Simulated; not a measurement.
# TaNi₂: do energies and stresses tell the same story?

Level of theory: DFT PBE, scalar-relativistic, plane waves, PAW.

Settings: cutoff 420 eV, Γ-centred mesh 18×18×18 on the computed 3-atom cell, Gaussian smearing of 0.10 eV; no spin polarisation.

Relaxed cell: I4/mmm, a = 3.175 Å, b = 3.175 Å, c = 7.898 Å, α = 90.00°, β = 90.00°, γ = 90.00°, 3 atoms in the primitive cell. Whether it is the stable form of this composition wasn't checked.

Energies at zero smearing and pressures from the stress tensor, at volumes with shape and atoms relaxed:
```json
{"V (Å³/atom)": "11.677", "E − E(first) (meV/atom)": "0.00", "P (GPa)": "36.30"}
{"V (Å³/atom)": "12.075", "E − E(first) (meV/atom)": "-75.55", "P (GPa)": "24.86"}
{"V (Å³/atom)": "12.473", "E − E(first) (meV/atom)": "-124.92", "P (GPa)": "15.17"}
{"V (Å³/atom)": "12.871", "E − E(first) (meV/atom)": "-152.10", "P (GPa)": "6.96"}
{"V (Å³/atom)": "13.269", "E − E(first) (meV/atom)": "-160.48", "P (GPa)": "0.00"}
{"V (Å³/atom)": "13.667", "E − E(first) (meV/atom)": "-152.95", "P (GPa)": "-5.89"}
{"V (Å³/atom)": "14.065", "E − E(first) (meV/atom)": "-131.96", "P (GPa)": "-10.86"}
{"V (Å³/atom)": "14.596", "E − E(first) (meV/atom)": "-86.60", "P (GPa)": "-16.29"}
```

Check P = −dE/dV between neighbouring volumes, and get the bulk modulus from the pressures alone.

With 1 eV/Å³ = 160.2 GPa:
```csv
middle V (Å³/atom),−ΔE/ΔV (GPa),mean P (GPa)
11.876,30.409,30.576
12.274,19.868,20.011
12.672,10.940,11.061
13.070,3.375,3.479
13.468,-3.032,-2.942
13.866,-8.451,-8.373
14.331,-13.691,-13.577
```

The two differ by 0.17 GPa at most. The mean of two end pressures misses the average over a step by about ΔV² P″/12, up to 0.16 GPa here; with that taken off 0.01 GPa remains. Around V = 13.269 Å³/atom, the two neighbours give B = −V ΔP/ΔV = 13.269 × 12.84 / 0.796 = 214.0 GPa, against B0 = 212.7 GPa from the Birch–Murnaghan fit of the energies.

Spin-orbit coupling is left out, which matters for the bands of heavy elements.

A ferromagnetic start lost its moments in a first run, so spin was left out; other magnetic orders weren't tried.

Cost: 9 runs of about 7.7 core-minutes in all, on AMD EPYC 9R45 (Zen 5) (shared hosts).